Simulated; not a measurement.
## Formation energy of SrFe2As2

Level of theory: DFT, PBE with spin–orbit coupling, two-component spinors; plane waves to 420 eV with PAW datasets, 8×8×8 k-mesh, Gaussian smearing of 0.05 eV. The datasets are the program's generated set soft_2.

The chain of runs began from a cell as deposited in COD, expanded in volume. The relaxation changed the space group from Fmmm to I4/mmm (read at 0.02 Å), so the results may not describe the measured structure. The database's entry of this formula in the relaxed cell's space group, I4/mmm, not the entry of the start, has axes of 3.924 × 3.924 × 12.364 Å and 19.04 Å³/atom (2008), the relaxed one 3.959 × 3.959 × 11.645 Å and 18.26.

Symmetry: I4/mmm, No. 139, tetragonal system. Conventional cell: a = 3.959 Å, b = 3.959 Å, c = 11.645 Å, α = 90.00°, β = 90.00°, γ = 90.00°. Sr (site symmetry 4/mmm) has 8 As at 3.28 Å and 8 Fe at 3.52 Å as nearest neighbours. Around Fe (site symmetry -4m2) lie 4 As at 2.31 Å. Around As (site symmetry 4mm) lie 4 Fe at 2.31 Å. (Shells end 15 % past the nearest neighbour.)

The elements were computed in their standard states with the same datasets, cutoff and functional. Total energies depend on the potentials used, so only differences within one code and one set of settings carry meaning.

Energy of the relaxed cell (5 atoms, smearing extrapolated to zero): -22221.394 eV. Elements, in eV/atom: Sr -3544.831, Fe -4480.684, As -4856.264.

Problem. What is the formation energy?

Solution. [-22221.394 − (1 × -3544.831 + 2 × -4480.684 + 2 × -4856.264)] / 5 = -0.53 eV/atom, or -51 kJ per mole of atoms.

The value is for 0 K, without zero-point energy. A negative value shows stability against the elements alone, not against other compounds or structures.

The starting moments died out; a magnetic state reached from other starts isn't excluded.

Run time: a run of the calculation behind this (5 atoms in its input, 3 SCF iterations) took 5.6 min on 4 threads of Arm Neoverse V2, with a peak memory of 2.4 GiB. Command: `dft run input.yaml --threads 4 --pin off --max-ram 7168MiB --backend cpu --events-out ev --progress --plain --runs-dir out`. The host was shared, and the program was a development build.
